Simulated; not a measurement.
Method: DFT PBE, scalar-relativistic, plane waves, PAW. All cells share a 420 eV cutoff and Γ-centred k meshes spaced at most about 0.3 Å⁻¹ (about 0.25 or finer for metals, 2π included). No spin polarisation.

These are static total energies at zero pressure.

Task: Order these relaxed structures of ScCu by energy, lowest first, with the energy over the lowest of them.
A. Space group Pm-3m (No. 221), cubic, a = 3.259 Å. Sc has 8 Cu at 2.82 Å and 6 Sc at 3.26 Å; Cu has 8 Sc at 2.82 Å and 6 Cu at 3.26 Å.
B. Space group P6/mmm (No. 191), hexagonal, a = 6.194 Å, c = 4.058 Å. Around Sc lie 4 Cu at 2.70 Å, 4 Sc at 3.10 Å and 2 Cu at 3.10 Å; around Cu on a site of symmetry 6/mmm lie 6 Sc at 3.10 Å; Cu on a site of symmetry -6m2 has 6 Sc at 2.70 Å.

Result: A (0 meV/atom), B (656 meV/atom). Forms: A caesium chloride type, Pm-3m; B CoSn type, P6/mmm. Counting all near atoms (those within 1.25 times the shortest distance at each site; a plus sign parts nearer from farther groups): A has Sc 8+6, Cu 8+6; B has Sc 4+6, Cu 6. Origin: A, reached from a cell as deposited in COD, among other starts; B, invented.

Cells relaxed within their symmetry can be saddle points. Some types were kept out of the candidates beforehand, so the set may lack a known form.
